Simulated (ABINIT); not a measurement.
# Ti2Sn (P1) in ABINIT: single point with PBE

Aim: the single point of Ti2Sn with PBE.

All numbers are computed with ABINIT 10.8.3 (patched build); they aren't measurements. Logs are shortened: lines on timing, memory, paths and dates and some standing lists are left out, and cuts for length are marked. The log counts tension as positive stress, the text compression.

### Step 1. The cell of the first run

The typed cell holds 6 atoms: a = 4.653 Å, b = 4.653 Å, c = 5.700 Å, α = 90.00°, β = 90.00°, γ = 120.00°.

### Step 2. Single point, PBE (atoms moved at random, drawn with an rms of 0.05 Å)

run.abi reads:

```
pp_dirpath "./"
pseudos "Sn.GGA_PBE-JTH.xml, Ti.GGA_PBE-JTH.xml"

acell 3*1.0 Angstrom
rprim
     4.6530000000     0.0000000000     0.0000000000
    -2.3265000000     4.0296162038     0.0000000000
     0.0000000000     0.0000000000     5.7000000000
ntypat 2
znucl 50 22
natom 6
typat 1 1 2 2 2 2
xred
     0.6803630000     0.3415090000     0.7461680000
     0.3245840000     0.6545310000     0.2485210000
    -0.0014720000    -0.0064980000     0.5005650000
    -0.0014940000    -0.0106360000     0.0002440000
     0.6668340000     0.3286950000     0.2542350000
     0.3383780000     0.6707810000     0.7516050000
chkprim 0
chksymtnons 0
tolsym 1.0e-6

ecut 22.0
pawecutdg 44.0
pawxcdev 0

kptopt 1
ngkpt 7 7 5
nshiftk 1
shiftk 0.0 0.0 0.0

ixc 11

nband 46
occopt 3
tsmear 0.00183747

nstep 100
tolvrs 1.0e-9

iomode 3
prtwf 0
prteig 0
prtebands 0
enunit 2
prtden 1
prtvha 1
prtvclmb 1
prtpot 1
```

Potentials or basis: JTH PAW PBE v2.0.

On the command line:

```
$ abinit run.abi > log 2>&1
```

run.abo:

```text
.Version 10.8.3 of ABINIT
 Symmetries : space group P1 (#  1); Bravais aP (primitive triclinic)
================================================================================
 Values of the parameters that define the memory need of the present run
     intxc =       0    ionmov =       0      iscf =      17    lmnmax =      18
     lnmax =       6     mgfft =      48  mpssoang =       3    mqgrid =    3217
     natom =       6  nloc_mem =       2    nspden =       1   nspinor =       1
    nsppol =       1      nsym =       1    n1xccc =       1    ntypat =       2
    occopt =       3   xclevel =       2
       mpw =        3569          nfft =       76800          nkpt =         123
 PAW method is used; the additional fine FFT grid is defined by:
   mgfftf=        72    nfftf =    209952
================================================================================
================================================================================

--------------------------------------------------------------------------------
------------- Echo of variables that govern the present computation ------------
--------------------------------------------------------------------------------
 -outvars: echo values of preprocessed input variables --------
            acell      1.8897261259E+00  1.8897261259E+00  1.8897261259E+00 Bohr
              amu      1.18710000E+02  4.78800000E+01
          chkprim           0
      chksymtnons           0
             ecut      2.20000000E+01 Hartree
           enunit           2
                       outvar_i_n : Printing only first  50 k-points.
              ixc          11
                       outvar_i_n : Printing only first  50 k-points.
         kptrlatt        7    0    0      0    7    0      0    0    5
          kptrlen      5.38571946E+01
            natom           6
            nband          46
            ngfft          40      40      48
          ngfftdg          54      54      72
             nkpt         123
            nstep         100
             nsym           1
           ntypat           2
                       prtocc : prtvol=0, do not print more k-points.
           occopt           3
        pawecutdg      4.40000000E+01 Hartree
         pawxcdev           0
        prtebands           0
           prteig           0
           prtpot           1
         prtvclmb           1
           prtvha           1
            prtwf           0
            rprim      4.6530000000E+00  0.0000000000E+00  0.0000000000E+00
                      -2.3265000000E+00  4.0296162038E+00  0.0000000000E+00
                       0.0000000000E+00  0.0000000000E+00  5.7000000000E+00
          spgroup           1
           tolsym      1.00000000E-06
           tolvrs      1.00000000E-09
           tsmear      1.83747000E-03 Hartree
            typat      1  1  2  2  2  2
           useylm           1
                       outvars : Printing only first  50 k-points.
           xangst      2.3712083505E+00  1.3761502001E+00  4.2531576000E+00
                      -1.2477019500E-02  2.6375087235E+00  1.4165697000E+00
                       8.2683810000E-03 -2.6184446092E-02  2.8532205000E+00
                       1.7793072000E-02 -4.2858997944E-02  1.3908000000E-03
                       2.3380696845E+00  1.3245146981E+00  1.4491395000E+00
                       1.3900837500E-02  2.7029899868E+00  4.2841485000E+00
            xcart      4.4809343699E+00  2.6005469864E+00  8.0373030343E+00
                      -2.3578149723E-02  4.9841691421E+00  2.6769287713E+00
                       1.5624975595E-02 -4.9481431873E-02  5.3918053218E+00
                       3.3624033019E-02 -8.0991768144E-02  2.6282310959E-03
                       4.4183113670E+00  2.5029700292E+00  2.7384767732E+00
                       2.6268775796E-02  5.1079107961E+00  8.0958673477E+00
             xred      6.8036300000E-01  3.4150900000E-01  7.4616800000E-01
                       3.2458400000E-01  6.5453100000E-01  2.4852100000E-01
                      -1.4720000000E-03 -6.4980000000E-03  5.0056500000E-01
                      -1.4940000000E-03 -1.0636000000E-02  2.4400000000E-04
                       6.6683400000E-01  3.2869500000E-01  2.5423500000E-01
                       3.3837800000E-01  6.7078100000E-01  7.5160500000E-01
            znucl       50.00000   22.00000

================================================================================

 chkinp: Checking input parameters for consistency.

================================================================================
== DATASET  1 ==================================================================

[... 156 lines left out ...]
    5      2.33806968450000     1.32451469810804     1.44913950000000
    6      0.01390083750000     2.70298998680117     4.28414850000000

 cartesian forces (hartree/bohr) at end:
    1     -0.00757639286565    -0.00853567522516     0.00673668155395
    2      0.00651245004990     0.00651788561857     0.00181207715147
    3      0.00077020580215     0.00134633242647     0.00000406374951
    4     -0.00061494908564     0.00343308993129     0.00074922298792
    5     -0.00418562709316    -0.00435138969326    -0.00616668971414
    6      0.00509431319240     0.00158975694208    -0.00313535572871
 frms,max,avg= 4.6651438E-03 8.5356752E-03   7.091E-06 -3.653E-06  7.318E-05 h/b

 cartesian forces (eV/Angstrom) at end:
    1     -0.38959378542869    -0.43892206768165     0.34641409366875
    2      0.33488364612901     0.33516315430845     0.09318075361857
    3      0.03960557475579     0.06923119692641     0.00020896640150
    4     -0.03162195339781     0.17653658221899     0.03852659506571
    5     -0.21523359896098    -0.22375745457422    -0.31710393480114
    6      0.26196011690268     0.08174858880202    -0.16122647395339
 frms,max,avg= 2.3989134E-01 4.3892207E-01   3.646E-04 -1.879E-04  3.763E-03 e/A
 length scales=  1.889726125908  1.889726125908  1.889726125908 bohr
              =  1.000000000000  1.000000000000  1.000000000000 angstroms
 Fermi (or HOMO) energy (hartree) =   0.32344   Average Vxc (hartree)=  -0.41851
 Eigenvalues (hartree) for nkpt= 123  k points:
 kpt#   1, nband= 46, wtk=  0.00408, kpt=  0.0000  0.0000  0.0000 (reduced coord)
  -1.76671   -1.76625   -1.76130   -1.75961   -0.90094   -0.90004   -0.89683   -0.89623
  -0.89495   -0.89398   -0.89333   -0.88921   -0.88903   -0.88766   -0.88739   -0.87916
  -0.45498   -0.45493   -0.45357   -0.45318   -0.45234   -0.45229   -0.45212   -0.45210
  -0.45167   -0.45156   -0.04682    0.05900    0.16368    0.20357    0.20386    0.25139
   0.25660    0.27245    0.27849    0.27919    0.29089    0.29210    0.35491    0.35760
   0.37018    0.37721    0.39833    0.39860    0.39980    0.40070
      occupation numbers for kpt#   1
   2.00000    2.00000    2.00000    2.00000    2.00000    2.00000    2.00000    2.00000
   2.00000    2.00000    2.00000    2.00000    2.00000    2.00000    2.00000    2.00000
   2.00000    2.00000    2.00000    2.00000    2.00000    2.00000    2.00000    2.00000
   2.00000    2.00000    2.00000    2.00000    2.00000    2.00000    2.00000    2.00000
   2.00000    2.00000    2.00000    2.00000    2.00000    2.00000    0.00000    0.00000
   0.00000    0.00000    0.00000    0.00000    0.00000    0.00000
 prteigrs : prtvol=0 or 1, do not print more k-points.

 Fermi (or HOMO) energy (eV) =   8.80134   Average Vxc (eV)= -11.38818
 Eigenvalues (   eV  ) for nkpt= 123  k points:
 kpt#   1, nband= 46, wtk=  0.00408, kpt=  0.0000  0.0000  0.0000 (reduced coord)
 -48.07458  -48.06219  -47.92735  -47.88149  -24.51593  -24.49128  -24.40411  -24.38770
 -24.35292  -24.32644  -24.30886  -24.19672  -24.19175  -24.15446  -24.14722  -23.92306
 -12.38074  -12.37937  -12.34239  -12.33178  -12.30890  -12.30740  -12.30289  -12.30215
 -12.29062  -12.28748   -1.27398    1.60543    4.45390    5.53935    5.54719    6.84074
   6.98248    7.41376    7.57822    7.59723    7.91544    7.94834    9.65752    9.73075
  10.07308   10.26431   10.83899   10.84650   10.87905   10.90366
 prteigrs : prtvol=0 or 1, do not print more k-points.

--- !EnergyTerms
iteration_state     : {dtset: 1, }
comment             : Components of total free energy in Hartree
kinetic             :  5.48051925428112E+01
hartree             :  8.75961600863324E+01
xc                  : -2.68497392385463E+01
Ewald energy        : -2.81890667487051E+02
psp_core            :  1.61674242772255E+01
local_psp           : -2.54543251699682E+02
PAW spherical_terms :  3.06188195278796E+01
internal            : -3.74096061991030E+02
'-kT*entropy'       : -8.37189423433658E-04
total_energy        : -3.74096899180454E+02
total_energy_eV     : -1.01796952170231E+04
...

--- !EnergyTermsDC
iteration_state     : {dtset: 1, }
comment             : '"Double-counting" decomposition of free energy'
band_energy         : -3.95251600293360E+01
Ewald energy        : -2.81890667487051E+02
psp_core            :  1.61674242772255E+01
xc_dc               : -9.06499907582529E+01
PAW spherical_terms :  2.18023325042419E+01
internal            : -3.74096061493173E+02
'-kT*entropy'       : -8.37189423433658E-04
total_energy_dc     : -3.74096898682596E+02
total_energy_dc_eV  : -1.01796952034757E+04
...

--- !EnergyTermsWithPAWCore
iteration_state     : {dtset: 1, }
comment             : 'Components of total free energy, including PAW core contributions'
Total energy        : -1.57699865850650E+04
Total energy DC     : -1.57699865845671E+04
Total energy (eV)   : -4.29123196060142E+05
Total energy DC (eV): -4.29123196046594E+05
...

 Cartesian components of stress tensor (hartree/bohr^3)
  sigma(1 1)= -2.54581114E-04  sigma(3 2)= -1.37708390E-07
  sigma(2 2)= -2.25918451E-04  sigma(3 1)= -2.19364186E-07
  sigma(3 3)=  6.39244571E-06  sigma(2 1)= -2.42622200E-05

-Cartesian components of stress tensor (GPa)         [Pressure=  4.6496E+00 GPa]
- sigma(1 1)= -7.49003497E+00  sigma(3 2)= -4.05152070E-03
- sigma(2 2)= -6.64675031E+00  sigma(3 1)= -6.45391716E-03
- sigma(3 3)=  1.88072246E-01  sigma(2 1)= -7.13819157E-01

== END DATASET(S) ==============================================================
================================================================================

 -outvars: echo values of variables after computation  --------
            acell      1.8897261259E+00  1.8897261259E+00  1.8897261259E+00 Bohr
           etotal     -3.7409689868E+02
            fcart     -7.5763928656E-03 -8.5356752252E-03  6.7366815540E-03
                       6.5124500499E-03  6.5178856186E-03  1.8120771515E-03
                       7.7020580215E-04  1.3463324265E-03  4.0637495071E-06
                      -6.1494908564E-04  3.4330899313E-03  7.4922298792E-04
                      -4.1856270932E-03 -4.3513896933E-03 -6.1666897141E-03
                       5.0943131924E-03  1.5897569421E-03 -3.1353557287E-03
            rprim      4.6530000000E+00  0.0000000000E+00  0.0000000000E+00
                      -2.3265000000E+00  4.0296162038E+00  0.0000000000E+00
                       0.0000000000E+00  0.0000000000E+00  5.7000000000E+00
           strten     -2.5458111420E-04 -2.2591845104E-04  6.3924457106E-06
                      -1.3770838969E-07 -2.1936418556E-07 -2.4262219987E-05
           xangst      2.3712083505E+00  1.3761502001E+00  4.2531576000E+00
                      -1.2477019500E-02  2.6375087235E+00  1.4165697000E+00
                       8.2683810000E-03 -2.6184446092E-02  2.8532205000E+00
                       1.7793072000E-02 -4.2858997944E-02  1.3908000000E-03
                       2.3380696845E+00  1.3245146981E+00  1.4491395000E+00
                       1.3900837500E-02  2.7029899868E+00  4.2841485000E+00
             xred      6.8036300000E-01  3.4150900000E-01  7.4616800000E-01
                       3.2458400000E-01  6.5453100000E-01  2.4852100000E-01
                      -1.4720000000E-03 -6.4980000000E-03  5.0056500000E-01
                      -1.4940000000E-03 -1.0636000000E-02  2.4400000000E-04
                       6.6683400000E-01  3.2869500000E-01  2.5423500000E-01
                       3.3837800000E-01  6.7078100000E-01  7.5160500000E-01
 Calculation completed.
```

Wall time 22 min (1 thread of Intel Xeon Platinum 8488C (Sapphire Rapids), shared host); peak memory 0.63 GiB.

Results:

| Property | Result |
| --- | --- |
| Free energy | -10179.6952 eV |
| Pressure | 4.6 GPa |
| Largest force | 0.681 eV/Å |
| Valence electrons inside the program's atomic spheres | Sn 12.22, 12.21; Ti 10.15, 10.23 |

Forces on the atoms (eV/Å):
```
Sn  -0.390 -0.439  0.346
Sn   0.335  0.335  0.093
Ti   0.040  0.069  0.000
Ti  -0.032  0.177  0.039
Ti  -0.215 -0.224 -0.317
Ti   0.262  0.082 -0.161
```

Levels at points of the mesh, in eV from the Fermi level:
```
           k point  band 35  band 36  band 37  band 38  band 39  band 40  band 41  band 42
(0.00, 0.00, 0.00)    -1.22    -1.20    -0.89    -0.85     0.86     0.93     1.27     1.46
```
